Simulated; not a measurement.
# Tungsten, bcc under r²SCAN: how the plane-wave cutoff moves the result

A convergence test of the plane-wave cutoff. The geometry was relaxed under r²SCAN beforehand and stays fixed; 9 values are run, from 150 to 800 eV. Wanted are the values from which on the energy stays within 10 and 1 meV/atom, and the pressure within 0.5 GPa, of the last run. Within the series other settings stay, but some runs also write fields, which adds to their time. Spin polarisation is left out.

Program: an electronic-structure code. Level of theory: DFT r²SCAN, plane waves with PAW, scalar-relativistic. These are calculated values, not measurements.

### 1 The structure to begin with

It takes space group Im-3m (No. 229, cubic). Conventional cell: a = 3.170 Å, b = 3.170 Å, c = 3.170 Å, α = 90.00°, β = 90.00°, γ = 90.00°. Around W (site symmetry m-3m) lie 8 W at 2.74 Å.

Structure file:

```xyz
1
Lattice="-1.5848 1.5848 1.5848 1.5848 -1.5848 1.5848 1.5848 1.5848 -1.5848" Properties=species:S:1:pos:R:3 pbc="T T T"
W     0.0000    0.0000    0.0000
```

### 2 The usual settings first

The input, input.yaml:

```yaml
crystal:
  lattice:
    - [-1.5848038465, 1.5848038465, 1.5848038465]
    - [1.5848038465, -1.5848038465, 1.5848038465]
    - [1.5848038465, 1.5848038465, -1.5848038465]
  atoms:
    - { symbol: W, position: [0.0, 0.0, 0.0] }
hamiltonian:
  xc: r2scan
  pseudopotentials:
    kind: paw
    paw:
      W: "pseudopotentials/W.paw"
basis:
  ecutwfc: 500
  fft_grid_basis: typed
kpoints:
  mp_grid: { grid: [23, 23, 23], shift: [0, 0, 0] }
magnetization:
  spin_polarized: false
scf:
  occupations: { method: fermi_dirac, width: 0.1 }
  lower_state_search: "off"
output:
  stress: true
  write_density: true
  write_potential: true
  elf: true
  volumetric_format: npy
```

The run is started by

```bash
$ dft run input.yaml --threads 2 --pin off --max-ram 5120MiB --backend cpu --events-out ev --progress --plain --runs-dir out
```

### 3 Run at 150 eV

The run at 150 eV.

Changes to input.yaml since step 2:

```diff
@@ -14,6 +14,6 @@
 basis:
-  ecutwfc: 500
+  ecutwfc: 150
   fft_grid_basis: typed
 kpoints:
-  mp_grid: { grid: [23, 23, 23], shift: [0, 0, 0] }
+  mp_grid: { grid: [14, 14, 14], shift: [0, 0, 0] }
 magnetization:
@@ -25,5 +25 @@
   stress: true
-  write_density: true
-  write_potential: true
-  elf: true
-  volumetric_format: npy
```

### 4 Run at 200 eV

The run at 200 eV.

Changes to input.yaml since step 3:

```diff
@@ -14,3 +14,3 @@
 basis:
-  ecutwfc: 150
+  ecutwfc: 200
   fft_grid_basis: typed
```

### 5 Run at 250 eV

The run at 250 eV.

Changes to input.yaml since step 4:

```diff
@@ -14,3 +14,3 @@
 basis:
-  ecutwfc: 200
+  ecutwfc: 250
   fft_grid_basis: typed
```

### 6 Run at 300 eV

The run at 300 eV.

Changes to input.yaml since step 5:

```diff
@@ -14,3 +14,3 @@
 basis:
-  ecutwfc: 250
+  ecutwfc: 300
   fft_grid_basis: typed
@@ -25 +25,5 @@
   stress: true
+  write_density: true
+  write_potential: true
+  elf: true
+  volumetric_format: npy
```

### 7 Run at 350 eV

The run at 350 eV.

Changes to input.yaml since step 6:

```diff
@@ -14,3 +14,3 @@
 basis:
-  ecutwfc: 300
+  ecutwfc: 350
   fft_grid_basis: typed
@@ -25,5 +25 @@
   stress: true
-  write_density: true
-  write_potential: true
-  elf: true
-  volumetric_format: npy
```

### 8 Run at 420 eV

The run at 420 eV.

Changes to input.yaml since step 7:

```diff
@@ -14,3 +14,3 @@
 basis:
-  ecutwfc: 350
+  ecutwfc: 420
   fft_grid_basis: typed
@@ -25 +25,5 @@
   stress: true
+  write_density: true
+  write_potential: true
+  elf: true
+  volumetric_format: npy
```

### 9 Run at 500 eV

The run at 500 eV.

Changes to input.yaml since step 8:

```diff
@@ -14,3 +14,3 @@
 basis:
-  ecutwfc: 420
+  ecutwfc: 500
   fft_grid_basis: typed
@@ -25,5 +25 @@
   stress: true
-  write_density: true
-  write_potential: true
-  elf: true
-  volumetric_format: npy
```

### 10 Run at 600 eV

The run at 600 eV.

Changes to input.yaml since step 9:

```diff
@@ -14,3 +14,3 @@
 basis:
-  ecutwfc: 500
+  ecutwfc: 600
   fft_grid_basis: typed
```

### 11 Run at 800 eV

The run at 800 eV.

Changes to input.yaml since step 10:

```diff
@@ -14,3 +14,3 @@
 basis:
-  ecutwfc: 600
+  ecutwfc: 800
   fft_grid_basis: typed
```

(Steps that only read results are left out.)

Q: Predict the outcome of this session.

The runs gave:

| quantity | value |
| --- | --- |
| E(σ → 0) stays within 10 meV/atom of 800 eV | from 420 eV on |
| E(σ → 0) stays within 1 meV/atom | not reached before 800 eV |
| pressure stays within 0.5 GPa | from 300 eV on |
| pressure at 800 eV | -0.02 GPa |
| CPU time, dearest over cheapest | 5.5 |
| run at the usual settings (mesh 23×23×23 against the series' 14×14×14, 500 eV) | -4.0 meV/atom from 800 eV, -0.31 GPa |

**Reading.** The far end, 150 eV, lies +20006 meV/atom and -45.6 GPa from the yardstick. Each step up in cutoff lowers the energy. The total energy has not settled to 1 meV/atom before the last cutoff.

**Sources of the measured values.**

α-Tungsten is a body-centred cubic metal (Im-3m) whose partly filled 5d band binds it strongly, making it stiff and slow to expand on heating.

Synchrotron diffraction with Rietveld refinement gives a = 3.16047 ± 0.00006 Å for as-printed pure tungsten and 3.16162 ± 0.00004 Å for the tungsten matrix of an as-printed alloy with 0.5 ZrC, which has the larger microstrain [1]. Both lie 0.1–0.2 % below the usual room-temperature constant, far outside the fit errors. Thermal and zero-point expansion together make the room-temperature constant roughly 0.005 Å larger than a static one, so this offset matters in a comparison.

In a 20 nm film between HfO₂ layers on sapphire, the (110) spacing was 0.2252 nm at 1520 °C and 0.2239 nm after cooling to room temperature, with almost all the stress released [6]. Before that relaxation, the same kind of film expanded by 4 × 10⁻⁶ K⁻¹ up to 200 °C, which the source finds in good agreement with bulk tungsten [6]. Substrate curvature gives a mean of 5.1 × 10⁻⁶ K⁻¹ for a nanocrystalline film on silicon, in a study that finds expansion to depend on nanostructure [7]. The two coefficients also differ in direction, out of plane for the first and in plane for the second, and in temperature range.

Surface Brillouin spectroscopy on bulk polycrystalline tungsten, analysed as isotropic, gives E = 387 ± 17 GPa, G = 152.5 ± 4.5 GPa, K = 307 ± 16 GPa and a Poisson ratio of 0.288 ± 0.001, with K bounded above by the literature value [3]. An earlier static compression to 200 GPa, quoted in [2], also gives 307 GPa, with a pressure derivative of 4.53. Because of the bound, the match in K is weak confirmation. A sputtered layer squeezed between diamond micro-anvils reached a = 2.6659 ± 0.0015 Å, from which two equations of state give 423–516 GPa [2]. That point therefore cannot test an equation of state independently.

Hard X-ray photoemission at 5.93 keV on an argon-sputtered polycrystalline foil places the core levels, each to ± 0.05 eV, at 31.3 and 33.5 eV (4f₇/₂, 4f₅/₂), 36.9 and 47.6 eV (5p₃/₂, 5p₁/₂), 75.2 eV (5s), 243.4 and 255.9 eV (4d₅/₂, 4d₃/₂), 1806.3 and 1868.4 eV (3d₅/₂, 3d₃/₂), 2277.5 and 2571.3 eV (3p₃/₂, 3p₁/₂) and 2817.3 eV (3s) [4]. Soft X-ray positions differ by up to 0.3 eV, and the 3p and 3s lines are more than 10 eV wide [4]. An earlier Au Mα measurement, quoted in [4], put 3d₅/₂ at 1807.6 eV. These energies include relaxation around the core hole; semi-local Kohn–Sham eigenvalues lie shallower.

With the metal's L₃ edge set at 10206 eV, the 2p₃/₂ → 5d resonance of a metal disc peaks at 10208 eV, and an emission feature near −35 eV relative to the Fermi energy is assigned to the 4f orbitals alongside a calculated density of states [5]. The photoemission 4f energies are the sharper reference.

Sources

[1] "Alloying Effects on the Microstructure and Properties of Laser Additively Manufactured Tungsten Materials" (2023, arXiv:2311.02034)
[2] "Rapid Growth of Nanocrystalline Diamond on Single Crystal Diamond for Studies on Materials under Extreme Conditions" (2018, doi:10.1038/s41598-018-19915-9)
[3] "Amorphous, ultra-nano- and nano-crystalline tungsten-based coatings grown by Pulsed Laser Deposition: mechanical characterization by Surface Brillouin Spectroscopy" (2017, arXiv:1710.07581)
[4] "Lifetime effects and satellites in the photoelectron spectrum of tungsten metal" (2021, arXiv:2109.04761)
[5] "Comparative study of the around-Fermi electronic structure of 5d metals and metal-oxides by means of high-resolution X-ray emission and absorption spectroscopies" (2020, doi:10.1107/S1600577520003690)
[6] "Structural degradation of tungsten sandwiched in hafnia layers determined by in-situ XRD up to 1520 °C" (2021, doi:10.1038/s41598-021-82821-0)
[7] "Coefficient of thermal expansion of nanostructured tungsten based coatings assessed by thermally induced substrate curvature method" (2017, arXiv:1710.08183)
